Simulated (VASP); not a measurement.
# SnO2 (Cassiterite) (P4_2/mnm) in VASP: further runs, part 2 of 2

VASP 6.6.1.

**4. Single point, LDA**

INCAR reads:

```
PREC     = Accurate       # precision mode
ENCUT    = 200            # plane-wave cutoff, eV
EDIFF    = 1E-7           # SCF threshold, eV
ISMEAR   = 0              # smearing method
SIGMA    = 0.05           # smearing width, eV
LREAL    = F              # projectors in reciprocal space
LASPH    = T              # aspherical terms in the spheres
NELM     = 100            # most SCF steps
ALGO     = Normal         # electronic algorithm
ISIF     = 2              # what is computed and relaxed
LWAVE    = F              # write WAVECAR
LCHARG   = F              # write CHGCAR
GGA      = CA             # functional
ADDGRID  = F
```

KPOINTS reads:

```
Automatic mesh
0
Gamma
  4 4 6
```

POSCAR reads:

```
SnO2
1.0
    4.7380000000      0.0000000000      0.0000000000
    0.0000000000      4.7380000000      0.0000000000
    0.0000000000      0.0000000000      3.1865000000
Sn O
2 4
Direct
    0.5000000000      0.5000000000      0.5000000000
    0.0000000000      0.0000000000      0.0000000000
    0.8071000000      0.1929000000      0.5000000000
    0.6929000000      0.6929000000      0.0000000000
    0.1929000000      0.8071000000      0.5000000000
    0.3071000000      0.3071000000      0.0000000000
```

Potentials or basis: VASP PAW LDA potentials, release 64 (Sn_d, O).

Launch:

```bash
$ cat potpaw_LDA.64/Sn_d/POTCAR potpaw_LDA.64/O/POTCAR > POTCAR
$ mpirun -np 1 vasp_std > vasp.out
```

OUTCAR:

```text
PREC = Accurate
   ENCUT = 200
   EDIFF = 1E-7
   ISMEAR = 0
   LREAL = F
   LASPH = T
   NELM = 100
   ISIF = 2
   GGA = CA

 Found     24 irreducible k-points:

 Following reciprocal coordinates:
            Coordinates               Weight
  0.000000  0.000000  0.000000      1.000000
  0.250000  0.000000  0.000000      4.000000
  0.500000  0.000000  0.000000      2.000000
  0.250000  0.250000  0.000000      4.000000
  0.500000  0.250000  0.000000      4.000000
  0.500000  0.500000  0.000000      1.000000
   k-points           NKPTS =     24   k-points in BZ     NKDIM =     24   number of bands    NBANDS=     31
   number of dos      NEDOS =    301   number of ions     NIONS =      6
   total plane-waves  NPLWV =   9216
   dimension x,y,z NGX =    24 NGY =   24 NGZ =   16
   dimension x,y,z NGXF=    48 NGYF=   48 NGZF=   32
   ions per type =               2   4
   NGX,Y,Z   is equivalent  to a cutoff of   8.42,  8.42,  8.35 a.u.
   NGXF,Y,Z  is equivalent  to a cutoff of  16.84, 16.84, 16.70 a.u.
 SYSTEM =  unknown system
   PREC   = accura    normal or accurate (medium, high low for compatibility)
   ISTART =      0    job   : 0-new  1-cont  2-samecut
   ICHARG =      2    charge: 1-file 2-atom 10-const
   ISPIN  =      1    spin polarized calculation?
   LNONCOLLINEAR =      F non collinear calculations
   LSORBIT =      F    spin-orbit coupling
   LASPH  =      T    aspherical Exc in radial PAW
   ENCUT  =  200.0 eV  14.70 Ry    3.83 a.u.   5.46  5.46  3.67*2*pi/ulx,y,z
   NELM   =    100;   NELMIN=  2; NELMDL= -5     # of ELM steps
   EDIFF  = 0.1E-06   stopping-criterion for ELM
   LREAL  =      F    real-space projection
   EDIFFG = 0.1E-05   stopping-criterion for IOM
   NSW    =      0    number of steps for IOM
   IBRION =     -1    ionic relax: 0-MD 1-quasi-New 2-CG
   NFREE  =      0    steps in history (QN), initial steepest desc. (CG)
   ISIF   =      2    stress and relaxation
   ISYM   =      2    0-nonsym 1-usesym 2-fastsym
   POTIM  = 0.5000    time-step for ionic-motion
   TEBEG  =    0.0;   TEEND  =   0.0 temperature during run
   PSTRESS=    0.0 pullay stress
   NELECT =      52.0000    total number of electrons
   NUPDOWN=      -1.0000    fix difference up-down
   EMIN   =  10.00;   EMAX   =-10.00  energy-range for DOS
   EFERMI =   0.00;   METHOD = LEGACY
   ISMEAR =     0;   SIGMA  =   0.05  broadening in eV -4-tet -1-fermi 0-gaus
   EFERMI_NEDOS =   21; number of points for ismear=-14 and -15
   IALGO  =     38    algorithm
   IMIX   =      4    mixing-type and parameters
     AMIX     =   0.40;   BMIX     =  1.00
     AMIX_MAG =   1.60;   BMIX_MAG =  1.00
  volume/ion in A,a.u.               =      11.92        80.45
  Fermi-wavevector in a.u.,A,eV,Ry     =   1.472000  2.781677 29.480903  2.166785
  Thomas-Fermi vector in A             =   2.587068
   LORBIT       =      0    0 simple, 1 ext, 2 COOP (PROOUT), +10 PAW based schemes
   GGA     = CA    functional components
   LHFCALC =     F    Hartree Fock is set to
   AEXX    =    0.0000 exact exchange contribution
   IVDW    =     0    specifies the selected vdW correction
   LEPSILON=     F    determine dielectric tensor
   LRPA    =     F    only Hartree local field effects (RPA)
 non-spin polarized calculation
 Gauss-broadening in eV      SIGMA  =   0.05
  energy-cutoff  :      200.00
  volume of cell :       71.53
 maximum number of plane-waves:       471
 NGX is ok and might be reduce to    24
   NGX = 11   NGY = 11   NGZ =  7

 number of electron      52.0000037 magnetization

 Free energy of the ion-electron system (eV)
  ---------------------------------------------------
  ext. energy  EPLUGINS =         0.00000000
  ---------------------------------------------------
  free energy    TOTEN  =       -43.61305940 eV

  energy without entropy =      -43.61305940  energy(sigma->0) =      -43.61305940

 E-fermi :   5.7457     XC(G=0): -11.8305

 val. band max:        5.4386595483   @ k =   0.2500   0.2500   0.0000
 cond. band min:       6.4604958112   @ k =   0.0000   0.0000   0.0000
 fundamental gap:      1.0218362628
 Fermi energy:         5.7456851395

 k-point     1 :       0.0000    0.0000    0.0000
  band No.  band energies     occupation
      1     -15.4558      2.00000
      2     -14.6355      2.00000
      3     -14.1284      2.00000
      4     -14.1284      2.00000
      5     -14.1266      2.00000
      6     -14.1180      2.00000
[... 23 lines left out ...]
     30      11.9932      0.00000
     31      16.1099      0.00000

 k-point     2 :       0.2500    0.0000    0.0000
  band No.  band energies     occupation
      1     -15.3585      2.00000
      2     -14.7332      2.00000
      3     -14.2126      2.00000
      4     -14.1319      2.00000
      5     -14.1240      2.00000
      6     -14.1218      2.00000
[... 23 lines left out ...]
     30      12.4321      0.00000
     31      16.9184      0.00000

 k-point     3 :       0.5000    0.0000    0.0000
  band No.  band energies     occupation
      1     -15.0691      2.00000
      2     -15.0691      2.00000
      3     -14.1563      2.00000
      4     -14.1563      2.00000
      5     -14.1090      2.00000
      6     -14.1090      2.00000
[... 23 lines left out ...]
     30      12.7435      0.00000
     31      16.9943      0.00000

 k-point     4 :       0.2500    0.2500    0.0000
  band No.  band energies     occupation
      1     -15.3183      2.00000
      2     -14.8828      2.00000
      3     -14.1978      2.00000
      4     -14.1251      2.00000
      5     -14.1112      2.00000
      6     -14.1045      2.00000
[... 23 lines left out ...]
     30      12.7255      0.00000
     31      16.6689      0.00000

 k-point     5 :       0.5000    0.2500    0.0000
  band No.  band energies     occupation
      1     -15.1462      2.00000
      2     -15.1462      2.00000
      3     -14.1320      2.00000
      4     -14.1320      2.00000
      5     -14.1267      2.00000
      6     -14.1267      2.00000
[... 23 lines left out ...]
     30      13.0179      0.00000
     31      16.9441      0.00000

 k-point     6 :       0.5000    0.5000    0.0000
  band No.  band energies     occupation
      1     -15.2167      2.00000
      2     -15.2167      2.00000
      3     -14.1382      2.00000
      4     -14.1382      2.00000
      5     -14.1054      2.00000
      6     -14.1054      2.00000
[... 23 lines left out ...]
     30      13.2321      0.00000
     31      17.0411      0.00000

 [... further k-points ...]
[... 5 lines left out ...]
  --------------------------------------------------------------------------------------
  -------------------------------------------------------------------------------------
  Total      -85.8933169    -85.8933169    -81.4153182     -0.0000000      0.0000000      0.0000000
  in kB    -1923.8265799  -1923.8265799  -1823.5289876     -0.0000000      0.0000000      0.0000000
  external PRESSURE =   -1890.3940491 kB  Pullay stress =       0.0000000 kB

 VOLUME and BASIS-vectors are now :
 -----------------------------------------------------------------------------
  energy-cutoff  :      200.00
  volume of cell :       71.53
      direct lattice vectors                 reciprocal lattice vectors
     4.738000000  0.000000000  0.000000000     0.211059519  0.000000000  0.000000000
     0.000000000  4.738000000  0.000000000     0.000000000  0.211059519  0.000000000
     0.000000000  0.000000000  3.186500000     0.000000000  0.000000000  0.313823945

 POSITION                                       TOTAL-FORCE (eV/Angst)
 -----------------------------------------------------------------------------------
      2.36900      2.36900      1.59325         0.000000     -0.000000      0.000000
      0.00000      0.00000      0.00000         0.000000     -0.000000      0.000000
      3.82404      0.91396      1.59325        -0.095971      0.095971      0.000000
      3.28296      3.28296      0.00000         0.095971      0.095971      0.000000
      0.91396      3.82404      1.59325         0.095971     -0.095971      0.000000
      1.45504      1.45504      0.00000        -0.095971     -0.095971     -0.000000
 -----------------------------------------------------------------------------------
    total drift:                                0.000000     -0.000000     -0.000000

  FREE ENERGIE OF THE ION-ELECTRON SYSTEM (eV)
  ---------------------------------------------------
  free  energy   TOTEN  =       -43.6130593959 eV

  energy  without entropy=      -43.6130593959  energy(sigma->0) =      -43.61305940
```

Wall time 5.2 s (1 thread of Intel Xeon 6975P-C (Granite Rapids), shared host); peak memory 0.12 GiB.

The run converged, but a check on its numbers failed (symmetry, net force, bounds or a known fault of this set-up), so they aren't taken as properties of the crystal.

Caveat: the cutoff lies under the usual one of these potentials, so the numbers hold a large basis-set error; the pressure on the cell as given is tens of GPa; spin-orbit coupling is left out, which moves the levels of the heavy elements.

**5. The reference run**

An earlier run on the cell as given: functional PBEsol; potentials or basis VASP PAW PBE potentials, release 64 (Sn_d, O); cutoff 520 eV; k mesh 6 × 6 × 8; occupations fermi-dirac, width 0.05 eV; no spin polarisation.

* Pressure: 5.4 GPa
* Largest force: 0.229 eV/Å
* Band gap on the k mesh: 1.18 eV, direct
